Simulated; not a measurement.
Input for the program (plane-wave DFT, PAW):

```yaml
crystal:
  lattice:
    - [-2.1424190668, 2.1424190668, 4.9576991669]
    - [2.1424190668, -2.1424190668, 4.9576991669]
    - [2.1424190668, 2.1424190668, -4.9576991669]
  atoms:
    - { symbol: "Y", position: [0.0, 0.0, 0.0] }
    - { symbol: Si, position: [0.3630220026, 0.3630220026, 0.0] }
    - { symbol: Si, position: [0.6369779974, 0.6369779974, 0.0] }
    - { symbol: Ru, position: [0.75, 0.25, 0.5] }
    - { symbol: Ru, position: [0.25, 0.75, 0.5] }
basis:
  ecutwfc: 500
kpoints:
  mp_grid: { grid: [12, 12, 12] }
hamiltonian:
  xc: r2scan
scf:
  occupations: { method: gaussian, width: 0.1 }
output:
  forces: true
  stress: true
  eigenvalues: true
relax:
  adjacent_minimum: "off"
  f_tol: 0.01
  max_steps: 30
  cell: { stress_tol: 0.1, fix: [volume] }
```

Run as
```bash
dft run input.yaml --threads 1 --pin off --max-ram 2560MiB --backend cpu --events-out ev --progress --plain --runs-dir out
```

These are results of DFT r2SCAN, scalar-relativistic, plane waves, PAW, not measurements.

From the run's log, abridged (final results; tables in files aren't shown):

```
SCF 5 converged in 5 iterations: F = -16923.815529 eV  dr2 = 4.82e-11
SCF converged after 5 iterations
Free energy (F): -16923.815529 eV
Harris-Foulkes:  -16923.815529 eV  (|F-HF|=1.71e-10)
Internal energy: -16923.805967 eV  (E = F + TS)
E sigma→0 (E₀):  -16923.810748 eV
Entropy (-TS):   -0.009562 eV (-1.912 meV/atom)
Fermi energy:    13.142035 eV
--- Per-component energies (eV) ---
  E_band       = -471.837280
  E_kinetic    = 1415.241766
  E_local      = -4891.154073  (includes V_loc(G=0)·N_el)
  E_nonlocal   = 784.474123
  E_hartree    = 1767.709382
  E_xc         = -640.411652
  E_vxc        = -857.530756  (∫ρ·V_xc dr)
  E_paw        = -10839.078918  (= ΣΔE_a)
  E_vpaw       = -512.655907  (= ΣTr[D̂ρ^β])
  E_aug_tail   = 0.000205  (compensation charges beyond the density's cutoff)
  E_vtau       = 54.368512  (kinetic-family band-sum trace: ∫τ·v_τ [+ j·A + Jᵃ·Aᵃ] dr)
  E_ewald      = -4519.658070
  E_core_change = -0.928731  (= ΣΔE_core)
  E_smearing   = -0.009562  (= −TS)
--- Forces (eV/Å), atoms counted from 1 ---
  atom   1  Y      0.00000000     0.00000000     0.00000000
  atom   2  Si     0.00000000     0.00000000    -0.00067397
  atom   3  Si     0.00000000     0.00000000     0.00067397
  atom   4  Ru     0.00000000     0.00000000     0.00000000
  atom   5  Ru     0.00000000     0.00000000     0.00000000
--- Stress (GPa, compression-positive) ---
      -11.421768       0.000000       0.000000
        0.000000     -11.421768       0.000000
        0.000000       0.000000     -11.479549
  P = ⅓ Tr σ = -11.4410 GPa (-114.410 kbar)
--- Band table (eV; the first three rows and the last of 163) ---
  k-point 0: bands = ["-61.0622", "-61.0312", "-31.3640", "-30.4619", "-30.4619", "-30.2806", "-30.2806", "-30.2212", "-30.1776", "-10.6664", "-10.6664", "-10.5679", "2.7446", "5.5080", "7.7846", "9.2455", "9.2455", "9.5275", "10.7245", "11.2514", "11.2514", "12.3263", "12.7589", "12.7991", "12.7991", "12.8680", "13.4010", "14.4906", "16.2717", "16.7583", "16.7583"]
  k-point 1: bands = ["-61.0611", "-61.0323", "-31.3639", "-30.4638", "-30.4487", "-30.2947", "-30.2794", "-30.2197", "-30.1790", "-10.6703", "-10.6694", "-10.5673", "2.8607", "5.5526", "7.8878", "9.0483", "9.3161", "9.6722", "10.4615", "11.0097", "11.5684", "12.1773", "12.6087", "12.6957", "12.7323", "12.8689", "13.3784", "14.6031", "15.5147", "16.7789", "16.9468"]
  k-point 2: bands = ["-61.0583", "-61.0351", "-31.3634", "-30.4688", "-30.4123", "-30.3328", "-30.2759", "-30.2154", "-30.1828", "-10.6806", "-10.6775", "-10.5659", "3.1855", "5.6736", "8.0762", "8.8102", "9.5115", "9.9182", "10.1591", "10.2939", "11.9779", "12.0261", "12.2640", "12.4425", "12.5593", "12.7571", "13.3228", "14.7851", "14.8327", "16.8556", "17.3504"]
  k-point 162: bands = ["-61.0622", "-61.0312", "-31.3683", "-30.4620", "-30.4620", "-30.2806", "-30.2806", "-30.2163", "-30.1773", "-10.6650", "-10.6650", "-10.5798", "3.8759", "4.0829", "7.7495", "9.2569", "9.2569", "9.5888", "10.4031", "10.8468", "10.8468", "11.0330", "12.7984", "13.4765", "13.4765", "14.4903", "14.5892", "15.5159", "15.8653", "16.8830", "16.8830"]
--- Relaxed structure (4 steps of the walk, 4 accepted, 1 SCFs on fresh bases) ---
  F+E_penalty+E_count = -16923.81552913 eV   max|allowed force component| = 6.740e-4 eV/Å   (the final SCF, on the basis selected at the relaxed cell)
  cell:  # Å, volume = 91.0226 Å³
    - [-2.13378359, 2.13378359, 4.99790822]
    - [2.13378359, -2.13378359, 4.99790822]
    - [2.13378359, 2.13378359, -4.99790822]
  atoms:
    - { symbol: Y, position: [0.0, 0.0, 0.0] }
    - { symbol: Si, position: [0.35987071, 0.35987071, 0.0] }
    - { symbol: Si, position: [0.64012928, 0.64012928, 0.0] }
    - { symbol: Ru, position: [0.74999999, 0.25, 0.49999999] }
    - { symbol: Ru, position: [0.25, 0.74999999, 0.49999999] }
```

The relaxation met its thresholds.

It took 4.8 min on 1 thread of Arm Neoverse V1, on a shared host, peak memory 1.1 GiB.